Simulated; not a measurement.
**Two states of CrBrO**

```
Cr O Br
1.0
     3.88450    0.00000    8.40653
     0.00000    3.24999    0.00000
     3.88450    0.00000   -8.40653
Cr O Br
4 4 4
Direct
  0.17600 0.25000 0.07400
  0.67600 0.25000 0.57400
  0.32400 0.75000 0.42600
  0.82400 0.75000 0.92600
  0.10750 0.75000 0.14250
  0.60750 0.75000 0.64250
  0.39250 0.25000 0.35750
  0.89250 0.25000 0.85750
  0.28500 0.75000 0.96500
  0.78500 0.75000 0.46500
  0.21500 0.25000 0.53500
  0.71500 0.25000 0.03500
```

Single point with PBE. Cutoff 420 eV, PAW datasets, 3×6×3 Γ-centred k mesh, methfessel-paxton filling (width 0.0372 eV).

State A: Cr1 up, Cr2 up, Cr3 down, Cr4 down (collinear spin). State B: Cr1 up, Cr2 up, Cr3 up, Cr4 up (collinear spin).

**Question.** Compare the two self-consistent states.

**Answer.** State B is lower by 1.9 meV an atom at zero smearing.

```csv
state,free energy (meV/atom),largest moment in a small sphere (μB),net moment (μB/cell),gap on mesh (eV),pressure (GPa),largest force (eV/Å)
A,1.9,2.36,0.00,0.91,3.4,1.13
B,0.0,2.41,12.00,0.34,3.7,1.14
```

Origin: a database entry at a rescaled volume. Caveats: an odd or shifted mesh can miss the band edges, so this level's true gap may be smaller.

Run times: of two timed runs behind this (inputs of 12 atoms), the shorter took 51 s of wall time and the longer 57 s, on 2 threads (processor not recorded). The program was a development build.
